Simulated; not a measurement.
MnSe:

```
CELL_PARAMETERS angstrom
0.00000 2.73429 2.73429
2.73429 0.00000 2.73429
2.73429 2.73429 0.00000
ATOMIC_POSITIONS crystal
Se 0.50000 0.50000 0.50000
Mn 0.00000 0.00000 0.00000
```

The cell is a database's computed one.

Base run:

```yaml
Program: an electronic-structure code
Functional: BLYP
Potentials_or_basis: built-in PAW
Cutoff: "420 eV (not typed: the program's choice for these potentials)"
k_mesh: 8 × 8 × 8
Occupations: fermi-dirac, width 0.05 eV
Spin: collinear spin, ferromagnetic start
Starting_moments: "[0.0, 4.0] μB"
```

Its results: band gap on the k mesh none (metal or under the smearing width); pressure 1.5 GPa; net moment 4.67 μB per cell; site moments Se +0.13; Mn +4.23 μB.

Problem. After a change of settings the same cell gave: band gap on the k mesh none (metal or under the smearing width); pressure -0.3 GPa; net moment 4.75 μB per cell; site moments Se +0.11; Mn +4.31 μB. Which change was it?
A. functional from BLYP to PBE; occupations from fermi-dirac, width 0.05 eV to gaussian, width 0.012 eV
B. functional from BLYP to r2SCAN; cutoff from 420 eV (not typed: the program's choice for these potentials) to 500 eV (not typed: the program's choice for these potentials)
C. functional from BLYP to revPBE

Solution. C.

Caveats: a cell with one magnetic atom can't hold antiferromagnetic order, which such compounds often take; semilocal functionals often make such compounds metallic where correlation or magnetic order opens a gap, which also shifts bond lengths; the PAW data sets come from PBE, with cores solved anew for the run's functional, which leaves a small shift of forces and pressure.

Run times: 5 timed runs behind this (inputs of 2 atoms) took 2.4 to 11 s of wall time each (median 5.4 s), on 2 threads of Arm Neoverse V1 or Arm Neoverse V2. Of these: PBE single point, 2.4 s; revPBE band structure, 5.4 s; BLYP band structure, 5.5 s; r2SCAN band structure, 11 s. Launch command: `dft run input.yaml --threads 2 --pin off --max-ram 5632MiB --backend cpu --events-out ev --progress --plain --runs-dir out`. Each time covers all that its run computed. The hosts were shared with other jobs. The program was a development build.
